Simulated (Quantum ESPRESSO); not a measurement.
# SnS2 (Berndtite-2T) (P-3m1) in Quantum ESPRESSO: notebook

One crystal, SnS2 (Berndtite-2T), is run at these levels: PBEsol; tasks: single point, equation of state.

Program: Quantum ESPRESSO 7.5. These are calculated values, not measurements. Logs are shortened: lines on timing, memory, paths and dates and some standing lists are left out, and cuts for length are marked.

## Step 1: The crystal as given

Symmetry: P-3m1, No. 164, trigonal system. The conventional cell has a = 3.639 Å, b = 3.639 Å, c = 5.868 Å, α = 90.00°, β = 90.00°, γ = 120.00°. Around Sn (site symmetry -3m) lie 6 S at 2.56 Å. S (site symmetry 3m) is surrounded by 3 Sn at 2.56 Å.

## Step 2: Single point, PBEsol, 21.09 Å³/atom

File pw.in:

```
&CONTROL
  calculation = 'scf'
  prefix = 'pwscf'
  outdir = './tmp'
  pseudo_dir = './pseudo'
  tprnfor = .true.
  tstress = .true.
  disk_io = 'nowf'
/
&SYSTEM
  ibrav = 0
  nat = 3
  ntyp = 2
  ecutwfc = 102
  nbnd = 25
  occupations = 'smearing'
  smearing = 'fd'
  degauss = 0.00367493
/
&ELECTRONS
  conv_thr = 6d-10
  electron_maxstep = 120
  mixing_beta = 0.5
/
ATOMIC_SPECIES
Sn   118.7100 Sn.upf
S     32.0600 S.upf
CELL_PARAMETERS angstrom
   3.5647138496    0.0000000000    0.0000000000
  -1.7823569248    3.0871327510    0.0000000000
   0.0000000000    0.0000000000    5.7482112859
ATOMIC_POSITIONS crystal
Sn     0.0000000000    0.0000000000    0.0000000000
S      0.6666666667    0.3333333333    0.7500000000
S      0.3333333333    0.6666666667    0.2500000000
K_POINTS automatic
8 8 5 0 0 0
```

Potentials or basis: PseudoDojo 0.4 SR PBEsol stringent.

Run with:

```
$ OMP_NUM_THREADS=1 pw.x -in pw.in > pw.out
```

pw.out:

```text
This program is part of the open-source Quantum ESPRESSO suite
     for quantum simulation of materials; please cite
         "P. Giannozzi et al., J. Phys.:Condens. Matter 21 395502 (2009);
         "P. Giannozzi et al., J. Phys.:Condens. Matter 29 465901 (2017);
         "P. Giannozzi et al., J. Chem. Phys. 152 154105 (2020);
     in publications or presentations arising from this work. More details at

     Message from routine setup:
     using ibrav=0 with symmetry is DISCOURAGED, use correct ibrav instead

     G-vector sticks info
     --------------------
     sticks:   dense  smooth     PW     G-vecs:    dense   smooth      PW
     Sum        1285    1285    361                59505    59505    8917

     Using Slab Decomposition

     bravais-lattice index     =            0
     lattice parameter (alat)  =       6.7363  a.u.
     unit-cell volume          =     426.8834 (a.u.)^3
     number of atoms/cell      =            3
     number of atomic types    =            2
     number of electrons       =        34.00
     number of Kohn-Sham states=           25
     kinetic-energy cutoff     =     102.0000  Ry
     charge density cutoff     =     408.0000  Ry
     scf convergence threshold =      6.0E-10
     mixing beta               =       0.5000
     number of iterations used =            8  plain     mixing
     Exchange-correlation= PBESOL
                           (   1   4  10   8   0   0   0)

     celldm(1)=   6.736333  celldm(2)=   0.000000  celldm(3)=   0.000000
     celldm(4)=   0.000000  celldm(5)=   0.000000  celldm(6)=   0.000000

     crystal axes: (cart. coord. in units of alat)
               a(1) = (   1.000000   0.000000   0.000000 )
               a(2) = (  -0.500000   0.866025   0.000000 )
               a(3) = (   0.000000   0.000000   1.612531 )

     reciprocal axes: (cart. coord. in units 2 pi/alat)
               b(1) = (  1.000000  0.577350 -0.000000 )
               b(2) = (  0.000000  1.154701  0.000000 )
               b(3) = (  0.000000 -0.000000  0.620143 )

     PseudoPot. # 1 for Sn read from file:
     Sn.upf
     Pseudo is Norm-conserving + core correction, Zval = 22.0
     Generated using ONCVPSP code by D. R. Hamann
     Using radial grid of 1628 points,  6 beta functions with:
                l(1) =   0
                l(2) =   0
                l(3) =   1
                l(4) =   1
                l(5) =   2
                l(6) =   2

     PseudoPot. # 2 for S  read from file:
     S.upf
     Pseudo is Norm-conserving + core correction, Zval =  6.0
     Generated using ONCVPSP code by D. R. Hamann
     Using radial grid of 1146 points,  6 beta functions with:
                l(1) =   0
                l(2) =   0
                l(3) =   1
                l(4) =   1
                l(5) =   2
                l(6) =   2

     atomic species   valence    mass     pseudopotential
     Sn               22.00   118.71000     Sn( 1.00)
     S                 6.00    32.06000     S ( 1.00)

     12 Sym. Ops., with inversion, found

   Cartesian axes

     site n.     atom                  positions (alat units)
         1        Sn     tau(   1) = (   0.0000000   0.0000000   0.0000000  )
         2        S      tau(   2) = (   0.5000000   0.2886751   1.2093982  )
         3        S      tau(   3) = (  -0.0000000   0.5773503   0.4031327  )

     number of k points=    40  Fermi-Dirac smearing, width (Ry)=  0.0037
                       cart. coord. in units 2pi/alat
        k(    1) = (   0.0000000   0.0000000   0.0000000), wk =   0.0062500
        k(    2) = (   0.0000000   0.0000000   0.1240286), wk =   0.0125000
        k(    3) = (   0.0000000   0.0000000   0.2480573), wk =   0.0125000
        k(    4) = (   0.0000000   0.1443376   0.0000000), wk =   0.0375000
        k(    5) = (   0.0000000   0.1443376   0.1240286), wk =   0.0375000
        k(    6) = (   0.0000000   0.1443376   0.2480573), wk =   0.0375000
[... 32 lines left out ...]
        k(   39) = (  -0.1250000   0.5051815  -0.1240286), wk =   0.0750000
        k(   40) = (  -0.1250000   0.5051815  -0.2480573), wk =   0.0750000

     Dense  grid:    59505 G-vectors     FFT dimensions: (  45,  45,  72)

     Initial potential from superposition of free atoms

     starting charge      33.9985, renormalised to      34.0000
     Starting wfcs are   21 randomized atomic wfcs +    4 random wfcs

     Self-consistent Calculation

     iteration #  1     ecut=   102.00 Ry     beta= 0.50
     Davidson diagonalization with overlap
     ethr =  1.00E-02,  avg # of iterations =  5.2

     Threshold (ethr) on eigenvalues was too large:
     Diagonalizing with lowered threshold

     Davidson diagonalization with overlap
     ethr =  3.38E-04,  avg # of iterations =  2.6

     total energy              =    -486.98418925 Ry
     estimated scf accuracy    <       0.11466973 Ry

     iteration #  2     ecut=   102.00 Ry     beta= 0.50
[... 90 lines left out ...]

          k = 0.0000 0.4330 0.2481 (  7429 PWs)   bands (ev):

  -120.3405 -76.1795 -76.1790 -76.1706 -12.6717 -12.5356 -12.5272 -12.4508
   -12.4474  -4.2743  -3.0801   1.5539   3.7431   5.9407   6.3909   7.2701
     7.7841  10.0438  13.2835  14.4972  15.0649  15.4946  18.7123  19.4084
    19.7457

          k = 0.0000-0.5774 0.0000 (  7404 PWs)   bands (ev):

  -120.3405 -76.1797 -76.1790 -76.1706 -12.6885 -12.5344 -12.5332 -12.4400
   -12.4352  -3.8021  -3.0079   1.2366   3.6030   5.3703   5.5758   7.1999
     8.0893  10.1675  12.8300  14.1339  14.5987  16.2964  18.9610  19.3859
    21.7965

          k = 0.0000-0.5774 0.1240 (  7430 PWs)   bands (ev):

  -120.3405 -76.1797 -76.1790 -76.1706 -12.6887 -12.5344 -12.5333 -12.4398
   -12.4352  -3.7652  -3.0285   1.1546   3.4059   5.6318   5.6722   7.4853
     7.9512   9.9605  12.8235  14.4739  14.9072  15.3136  18.5787  20.1916
    21.6509

          k = 0.0000-0.5774 0.2481 (  7440 PWs)   bands (ev):

  -120.3405 -76.1797 -76.1790 -76.1706 -12.6890 -12.5345 -12.5334 -12.4397
   -12.4352  -3.6977  -3.0700   1.0366   3.1314   5.7341   6.3029   7.6202
     7.7247   9.9242  12.9846  13.9778  14.6202  15.4809  18.9162  20.5792
    20.5963

          k = 0.1250 0.2165 0.0000 (  7423 PWs)   bands (ev):

  -120.3406 -76.1791 -76.1788 -76.1706 -12.6129 -12.5568 -12.4999 -12.4944
   -12.4709  -5.4299  -3.2271   2.5935   5.2473   5.5386   7.4583   7.5506
     8.3742  11.6701  13.6777  13.8310  14.8123  15.8452  16.4316  18.5169
    18.7352

          k = 0.1250 0.2165 0.1240 (  7416 PWs)   bands (ev):

  -120.3406 -76.1791 -76.1788 -76.1706 -12.6129 -12.5568 -12.4999 -12.4943
   -12.4708  -5.3730  -3.3580   2.7943   5.3069   5.6606   7.1690   7.5518
     8.2029  11.5918  13.6445  14.0307  14.9654  15.6176  16.9341  17.7134
    19.0610

          k = 0.1250 0.2165 0.2481 (  7414 PWs)   bands (ev):

  -120.3406 -76.1791 -76.1788 -76.1706 -12.6131 -12.5568 -12.5000 -12.4941
   -12.4708  -5.2670  -3.5763   3.1281   5.4165   5.9659   6.7888   7.4151
     7.8140  11.5241  13.5668  14.5555  15.0026  15.4949  16.9815  17.9520
    18.6334

          k = 0.1250 0.3608 0.0000 (  7438 PWs)   bands (ev):

  -120.3405 -76.1794 -76.1790 -76.1706 -12.6452 -12.5499 -12.5133 -12.4773
   -12.4479  -4.7206  -2.9106   2.0901   4.2301   4.9249   6.2769   7.3459
     8.0762  11.0836  14.0195  14.4503  15.1084  15.5708  16.4906  19.0764
    19.7479
[... 99 lines left out ...]
          k = 0.0000 0.2887-0.2481 (  7424 PWs)   bands (ev):

  -120.3406 -76.1792 -76.1789 -76.1706 -12.6306 -12.5449 -12.5113 -12.4777
   -12.4699  -5.0876  -3.4569   2.9147   4.6427   6.3032   6.4556   7.3955
     8.0289  11.0903  13.4781  14.5107  14.8783  15.5471  17.4664  18.4601
    18.8219

          k = 0.0000 0.4330-0.1240 (  7422 PWs)   bands (ev):

  -120.3405 -76.1795 -76.1790 -76.1706 -12.6714 -12.5355 -12.5270 -12.4510
   -12.4474  -4.3699  -2.9582   1.7871   3.6051   5.4779   5.8195   7.9500
     8.0421  10.4049  12.9879  14.3602  14.8621  15.0950  18.5071  20.0360
    20.5576

          k = 0.0000 0.4330-0.2481 (  7429 PWs)   bands (ev):

  -120.3405 -76.1795 -76.1790 -76.1706 -12.6717 -12.5356 -12.5271 -12.4508
   -12.4474  -4.2777  -3.0823   1.6856   3.5315   5.9237   6.1245   7.6569
     7.8196  10.3687  13.0204  14.0946  14.9630  15.3573  19.0731  19.9137
    20.2618

          k =-0.1250 0.3608-0.1240 (  7426 PWs)   bands (ev):

  -120.3405 -76.1794 -76.1790 -76.1706 -12.6453 -12.5500 -12.5133 -12.4773
   -12.4479  -4.6692  -3.0061   2.1952   3.9722   5.3076   6.0201   7.4236
     8.1452  11.2667  13.6492  14.5527  14.8039  15.4331  16.9275  18.7885
    19.9245

          k =-0.1250 0.3608-0.2481 (  7422 PWs)   bands (ev):

  -120.3405 -76.1794 -76.1790 -76.1706 -12.6455 -12.5500 -12.5134 -12.4772
   -12.4478  -4.5708  -3.1695   2.1913   4.0275   5.5320   6.1002   7.4233
     7.8411  11.2495  13.5516  14.6732  15.0409  15.2749  17.7370  17.9990
    19.1223

          k =-0.1250 0.5052-0.1240 (  7429 PWs)   bands (ev):

  -120.3405 -76.1796 -76.1791 -76.1706 -12.6702 -12.5489 -12.5228 -12.4525
   -12.4384  -3.8480  -2.9317   1.2819   3.5302   5.1365   5.5895   7.3365
     7.7498  10.6775  13.6358  14.3723  14.9439  15.3492  18.3109  19.7596
    20.3984

          k =-0.1250 0.5052-0.2481 (  7424 PWs)   bands (ev):

  -120.3405 -76.1796 -76.1791 -76.1706 -12.6705 -12.5490 -12.5229 -12.4524
   -12.4382  -3.7737  -2.9959   1.2064   3.3342   5.0516   5.8905   7.5119
     7.9739  10.7335  13.3797  14.3650  14.8652  15.1501  18.3337  19.2235
    19.8269

     the Fermi energy is     9.1717 ev

!    total energy              =    -487.00907108 Ry
     estimated scf accuracy    <          3.5E-10 Ry
     smearing contrib. (-TS)   =      -0.00000000 Ry
     internal energy E=F+TS    =    -487.00907108 Ry

     The total energy is F=E-TS. E is the sum of the following terms:
     one-electron contribution =    -390.75084209 Ry
     hartree contribution      =     198.03195753 Ry
     xc contribution           =     -66.42860010 Ry
     ewald contribution        =    -227.86158641 Ry

     convergence has been achieved in   9 iterations

     Forces acting on atoms (cartesian axes, Ry/au):

     atom    1 type  1   force =     0.00000000    0.00000000    0.00000000
     atom    2 type  2   force =     0.00000000    0.00000000   -0.03047196
     atom    3 type  2   force =     0.00000000    0.00000000    0.03047196

     Total force =     0.043094     Total SCF correction =     0.000038

     Computing stress (Cartesian axis) and pressure

          total   stress  (Ry/bohr**3)                   (kbar)     P=       73.66
   0.00051125  -0.00000000   0.00000000           75.21       -0.00        0.00
   0.00000000   0.00051125   0.00000000            0.00       75.21        0.00
   0.00000000   0.00000000   0.00047977            0.00        0.00       70.58

=------------------------------------------------------------------------------=
   JOB DONE.
=------------------------------------------------------------------------------=
```

It took 78 s on 1 thread of AMD EPYC 7B13 (Zen 3), shared host; peak memory 0.2 GiB.

What came out:

```
Free energy            : -6626.0960 eV
Pressure               : 7.4 GPa
Largest force          : 0.783 eV/Å
Band gap on the k mesh : 1.49 eV, indirect (least direct gap 2.01 eV)
```

Caveat: spin-orbit coupling is left out, which moves the levels of the heavy elements; an odd mesh through Γ misses points on the zone boundary, where band edges often lie; this functional lacks dispersion, which binds the layers, so the pressure and a relaxed spacing across them are unreliable.

## Step 3: Single point, PBEsol, 21.53 Å³/atom

Edit pw.in of step 2 so:

```diff
@@ -28,5 +28,5 @@
 CELL_PARAMETERS angstrom
-   3.5647138496    0.0000000000    0.0000000000
-  -1.7823569248    3.0871327510    0.0000000000
-   0.0000000000    0.0000000000    5.7482112859
+   3.5898182954    0.0000000000    0.0000000000
+  -1.7949091477    3.1088738388    0.0000000000
+   0.0000000000    0.0000000000    5.7886929809
 ATOMIC_POSITIONS crystal
```

Potentials or basis: PseudoDojo 0.4 SR PBEsol stringent.

Run with:

```
$ OMP_NUM_THREADS=1 pw.x -in pw.in > pw.out
```

It took 86 s on 1 thread of AMD EPYC 7B13 (Zen 3), shared host; peak memory 0.21 GiB.

The run converged. Its results:

```
Free energy            : -6626.1481 eV
Pressure               : 5.1 GPa
Largest force          : 0.539 eV/Å
Band gap on the k mesh : 1.45 eV, indirect (least direct gap 1.96 eV)
```

Caveat: spin-orbit coupling is left out, which moves the levels of the heavy elements; an odd mesh through Γ misses points on the zone boundary, where band edges often lie; this functional lacks dispersion, which binds the layers, so the pressure and a relaxed spacing across them are unreliable.

## Step 4: Single point, PBEsol, 21.98 Å³/atom

Edit pw.in of step 3 so:

```diff
@@ -28,5 +28,5 @@
 CELL_PARAMETERS angstrom
-   3.5898182954    0.0000000000    0.0000000000
-  -1.7949091477    3.1088738388    0.0000000000
-   0.0000000000    0.0000000000    5.7886929809
+   3.6145764453    0.0000000000    0.0000000000
+  -1.8072882227    3.1303150256    0.0000000000
+   0.0000000000    0.0000000000    5.8286162630
 ATOMIC_POSITIONS crystal
```

Run with:

```
$ OMP_NUM_THREADS=1 pw.x -in pw.in > pw.out
```

It took 86 s on 1 thread of AMD EPYC 7B13 (Zen 3), shared host; peak memory 0.21 GiB.

It converged, with:

```
Free energy            : -6626.1822 eV
Pressure               : 3.0 GPa
Largest force          : 0.314 eV/Å
Band gap on the k mesh : 1.41 eV, indirect (least direct gap 1.91 eV)
```

Caveat: spin-orbit coupling is left out, which moves the levels of the heavy elements; an odd mesh through Γ misses points on the zone boundary, where band edges often lie; this functional lacks dispersion, which binds the layers, so the pressure and a relaxed spacing across them are unreliable.

## Step 5: Single point, PBEsol, 22.43 Å³/atom

Edit pw.in of step 4 so:

```diff
@@ -28,5 +28,5 @@
 CELL_PARAMETERS angstrom
-   3.6145764453    0.0000000000    0.0000000000
-  -1.8072882227    3.1303150256    0.0000000000
-   0.0000000000    0.0000000000    5.8286162630
+   3.6390000000    0.0000000000    0.0000000000
+  -1.8195000000    3.1514664444    0.0000000000
+   0.0000000000    0.0000000000    5.8680000000
 ATOMIC_POSITIONS crystal
```

Run with:

```
$ OMP_NUM_THREADS=1 pw.x -in pw.in > pw.out
```

It took 93 s on 1 thread of AMD EPYC 7B13 (Zen 3), shared host; peak memory 0.21 GiB.

It converged, with:

- Free energy: -6626.2000 eV
- Pressure: 1.2 GPa
- Largest force: 0.107 eV/Å
- Band gap on the k mesh: 1.36 eV, indirect (least direct gap 1.86 eV)

Caveat: spin-orbit coupling is left out, which moves the levels of the heavy elements; an odd mesh through Γ misses points on the zone boundary, where band edges often lie; this functional lacks dispersion, which binds the layers, so the pressure and a relaxed spacing across them are unreliable.

## Step 6: Single point, PBEsol, 22.88 Å³/atom

Edit pw.in of step 5 so:

```diff
@@ -28,5 +28,5 @@
 CELL_PARAMETERS angstrom
-   3.6390000000    0.0000000000    0.0000000000
-  -1.8195000000    3.1514664444    0.0000000000
-   0.0000000000    0.0000000000    5.8680000000
+   3.6631000401    0.0000000000    0.0000000000
+  -1.8315500200    3.1723376913    0.0000000000
+   0.0000000000    0.0000000000    5.9068620597
 ATOMIC_POSITIONS crystal
```

Potentials or basis: PseudoDojo 0.4 SR PBEsol stringent.

Run with:

```
$ OMP_NUM_THREADS=1 pw.x -in pw.in > pw.out
```

It took 86 s on 1 thread of AMD EPYC 7B13 (Zen 3), shared host; peak memory 0.22 GiB.

The run converged. Its results:

```yaml
Free_energy: -6626.2034 eV
Pressure: -0.4 GPa
Largest_force: 0.083 eV/Å
Band_gap_on_the_k_mesh: 1.32 eV, indirect (least direct gap 1.74 eV)
```

Caveat: spin-orbit coupling is left out, which moves the levels of the heavy elements; an odd mesh through Γ misses points on the zone boundary, where band edges often lie; this functional lacks dispersion, which binds the layers, so the pressure and a relaxed spacing across them are unreliable.

## Step 7: Single point, PBEsol, 23.33 Å³/atom

Edit pw.in of step 6 so:

```diff
@@ -28,5 +28,5 @@
 CELL_PARAMETERS angstrom
-   3.6631000401    0.0000000000    0.0000000000
-  -1.8315500200    3.1723376913    0.0000000000
-   0.0000000000    0.0000000000    5.9068620597
+   3.6868870705    0.0000000000    0.0000000000
+  -1.8434435353    3.1929378640    0.0000000000
+   0.0000000000    0.0000000000    5.9452193816
 ATOMIC_POSITIONS crystal
```

Run with:

```
$ OMP_NUM_THREADS=1 pw.x -in pw.in > pw.out
```

It took 91 s on 1 thread of AMD EPYC 7B13 (Zen 3), shared host; peak memory 0.22 GiB.

It converged, with:

```yaml
Free_energy: -6626.1938 eV
Pressure: -1.9 GPa
Largest_force: 0.258 eV/Å
Band_gap_on_the_k_mesh: 1.28 eV, indirect (least direct gap 1.64 eV)
```

Caveat: spin-orbit coupling is left out, which moves the levels of the heavy elements; an odd mesh through Γ misses points on the zone boundary, where band edges often lie; this functional lacks dispersion, which binds the layers, so the pressure and a relaxed spacing across them are unreliable.

## Step 8: Single point, PBEsol, 23.78 Å³/atom

Edit pw.in of step 7 so:

```diff
@@ -28,5 +28,5 @@
 CELL_PARAMETERS angstrom
-   3.6868870705    0.0000000000    0.0000000000
-  -1.8434435353    3.1929378640    0.0000000000
-   0.0000000000    0.0000000000    5.9452193816
+   3.7103710608    0.0000000000    0.0000000000
+  -1.8551855304    3.2132755961    0.0000000000
+   0.0000000000    0.0000000000    5.9830880420
 ATOMIC_POSITIONS crystal
```

Run with:

```
$ OMP_NUM_THREADS=1 pw.x -in pw.in > pw.out
```

It took 94 s on 1 thread of AMD EPYC 7B13 (Zen 3), shared host; peak memory 0.23 GiB.

Results (log left out):

| Property | Result |
| --- | --- |
| Free energy | -6626.1727 eV |
| Pressure | -3.2 GPa |
| Largest force | 0.420 eV/Å |
| Band gap on the k mesh | 1.24 eV, indirect (least direct gap 1.53 eV) |

Caveat: spin-orbit coupling is left out, which moves the levels of the heavy elements; an odd mesh through Γ misses points on the zone boundary, where band edges often lie; this functional lacks dispersion, which binds the layers, so the pressure and a relaxed spacing across them are unreliable.

## Step 9: Equation of state, PBEsol

Potentials or basis: PseudoDojo 0.4 SR PBEsol stringent.

This step only gathers the single runs of the series.

Results:

| Item | Value |
| --- | --- |
| Equilibrium volume | 22.77 Å³/atom |
| Bulk modulus at fixed shape and positions | 80 GPa |
| Pressure derivative of the bulk modulus | 4.7 |

Energy against volume, from the lowest point:
```csv
volume (Å³/atom),energy (meV/atom)
21.086,35.80
21.535,18.41
21.983,7.06
22.432,1.12
22.880,0.00
23.329,3.19
23.778,10.22
```

Caveat: the cell was scaled at fixed shape and fractional positions, which overstates the stiffness of a crystal with free parameters, most of all of layers and chains; this functional lacks dispersion, which binds the layers, so the pressure and a relaxed spacing across them are unreliable.
